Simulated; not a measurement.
Kick test of a cell of MgZnO2

It was relaxed at this level from a Materials Project cell.

The calculation used an electronic-structure code, DFT PBE, scalar-relativistic, plane waves, PAW. Settings: cutoff 420 eV, Γ-centred mesh 12×12×12 on the computed 4-atom cell, Gaussian smearing of 0.02 eV; no spin polarisation.

The cell below (4 atoms, space group R-3m (No. 166)) is relaxed within its symmetry.

```
Mg Zn O
1.0
     1.52084    0.87805    4.93501
    -1.52084    0.87805    4.93501
     0.00000   -1.75611    4.93501
Mg Zn O
1 1 2
Direct
  0.00000 0.00000 0.00000
  0.50000 0.50000 0.50000
  0.25257 0.25257 0.25257
  0.74743 0.74743 0.74743
```

For the test a repeat of it with 8 atoms (edges 3.04, 5.24, 5.27 Å) was strained at random (σ = 1.5 % a component), the atoms were moved at random (σ = 0.10 Å), and all was relaxed again on a coarse 4×4×4 mesh (in the run’s order of axes) with 0.10 eV smearing, with no symmetry imposed.

Q: Does it come back?

A: It returns, within 1 meV/atom of the unmoved cell on that mesh and with the same symmetry when read at 0.1 Å (C2/m at 0.01 Å, so small strains and shifts remain). No instability shows in this cell; modes of other wave vectors, which need another repeat, aren't tested. Another cell of MgZnO2 relaxed alike, in P3m1 (a Materials Project cell), lies 45 meV/atom lower, so this cell isn't the stable form at this level.

Wall-clock times, where recorded: PBE single point (8 atoms), 3.5 s; PBE cell relaxation (3 runs, 4 to 8 atoms), 34 to 70 s each. They ran on one thread of Arm Neoverse V2. The times give a sense of scale, and aren't a controlled comparison. The hosts were shared, so the times are rough. The program was a development build.
